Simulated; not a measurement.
The system is YSi.

```
CELL_PARAMETERS angstrom
2.14330 -5.28377 0.00000
2.14330 5.28377 0.00000
0.00000 0.00000 3.83365
ATOMIC_POSITIONS crystal
Y 0.85937 0.14063 0.25000
Y 0.14063 0.85937 0.75000
Si 0.57552 0.42448 0.25000
Si 0.42448 0.57552 0.75000
```

The cell is a database's computed one.

Base run:

```yaml
Program: an electronic-structure code
Functional: BLYP
Potentials_or_basis: built-in PAW
Cutoff: 420 eV
Density_cutoff: 1680 eV
k_mesh: 7 × 7 × 7
Occupations: fermi-dirac, width 0.05 eV
Spin: no spin polarisation
```

Its results: band gap on the k mesh none (metal or under the smearing width); pressure 3.4 GPa; largest force 0.212 eV/Å.

Question: After a change of settings the same cell gave: band gap on the k mesh none (metal or under the smearing width); pressure -4.8 GPa; largest force 0.098 eV/Å. Which change was it?
A. functional from BLYP to r2SCAN; cutoff from 420 eV to 500 eV; density cutoff from 1680 eV to 2000 eV; hubbard terms from none to Y d U = 8 eV; hubbard projectors from none to ortho-atomic (the default)
B. functional from BLYP to PBEsol; hubbard terms from none to Y d U = 8 eV; hubbard projectors from none to ortho-atomic (the default)
C. functional from BLYP to LDA
D. functional from BLYP to PBEsol

Answer: C.

LDA binds more tightly than BLYP, so the same cell stands under less pressure.

Caveats: the PAW data sets come from PBE, with cores solved anew for the run's functional, which leaves a small shift of forces and pressure; the potentials were made for another functional, which shifts forces and pressure (some runs).

Not every run made on this cell is shown here.

Cost: 13 timed runs behind this (inputs of 4 atoms) took 2.1 s to 2.5 min of wall time each (median 22 s), on 2 threads of various AMD EPYC, Arm Neoverse and Intel Xeon processors. Among them: PBEsol band structure, 4.7 s; LDA band structure (2 runs), 2.1 to 7.8 s each; LDA+U band structure, 22 s; r2SCAN+U band structure (2 runs), 40 to 44 s each. Each time covers all that its run computed. The hosts were shared, so the times are rough. The program was a development build.
